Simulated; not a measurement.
# What a change of settings does to a run on ScTe

The cell is COD entry 9008917, as deposited and not checked against the literature; nothing was relaxed. It is an old determination, and later ones may differ.

First run: DFT, PBE, all-electron PAW with datasets made for the crystal, scalar-relativistic.

Command: `dft run input.yaml --threads 1 --pin off --max-ram 3072MiB --backend cpu --events-out ev --progress --plain --runs-dir out` The run took about 60 s on 1 thread of a shared machine.

```yaml
crystal:
  lattice:
    - [4.1220014227, 0.0, 0.0]
    - [-2.0610007114, 3.5697579465, 0.0]
    - [0.0, 0.0, 6.735]
  atoms:
    - { symbol: Sc, position: [0.0, 0.0, 0.0] }
    - { symbol: Sc, position: [0.0, 0.0, 0.5] }
    - { symbol: Te, position: [0.3333333333, 0.6666666667, 0.25] }
    - { symbol: Te, position: [0.6666666667, 0.3333333333, 0.75] }
kpoints:
  mp_grid: { grid: [10, 10, 6] }
  band_path:
    path:
      - [0.0, 0.0, 0.0]
      - [0.5, 0.0, 0.0]
      - [0.3333333333, 0.3333333333, 0.0]
      - [0.0, 0.0, 0.0]
      - [0.0, 0.0, 0.5]
      - [0.5, 0.0, 0.5]
      - [0.3333333333, 0.3333333333, 0.5]
      - [0.0, 0.0, 0.5]
      - [0.5, 0.0, 0.5]
    npoints: 8
scf:
  occupations: { method: fermi_dirac, width: 0.03 }
hamiltonian:
  xc: pbe
  pseudopotentials: { kind: all_electron, datasets: crystal }
output:
  forces: true
  stress: true
  eigenvalues: true
  efg: { contact_densities: true }
```

Result: converged; pressure 2.96 GPa; no gap on the k mesh; 10 SCF iterations.

Spin–orbit coupling is left out, though it moves levels of the heavy atoms by tenths of an eV or more.

A second input differs as follows:

```diff
@@ -5,5 +5,5 @@
     - [0.0, 0.0, 6.735]
   atoms:
-    - { symbol: Sc, position: [0.0, 0.0, 0.0] }
+    - { symbol: Sc, position: [0.0, 0.0, 0.0], spin: 2.0 }
     - { symbol: Sc, position: [0.0, 0.0, 0.5] }
     - { symbol: Te, position: [0.3333333333, 0.6666666667, 0.25] }
@@ -25,4 +25,5 @@
 scf:
   occupations: { method: fermi_dirac, width: 0.03 }
+  max_iter: 100
 hamiltonian:
   xc: pbe
```

Question: What is wrong with it, and what does the program do?

Answer: The fault is a moment without spin polarisation. The run refused before any iteration. The log ends:
```
Error: inconsistent input (magnetization.spin_polarized): false but per-atom `spin:`, `per_species`, `initial_magnetization`, `magnetic_field`, or `spin_locking` is set
```
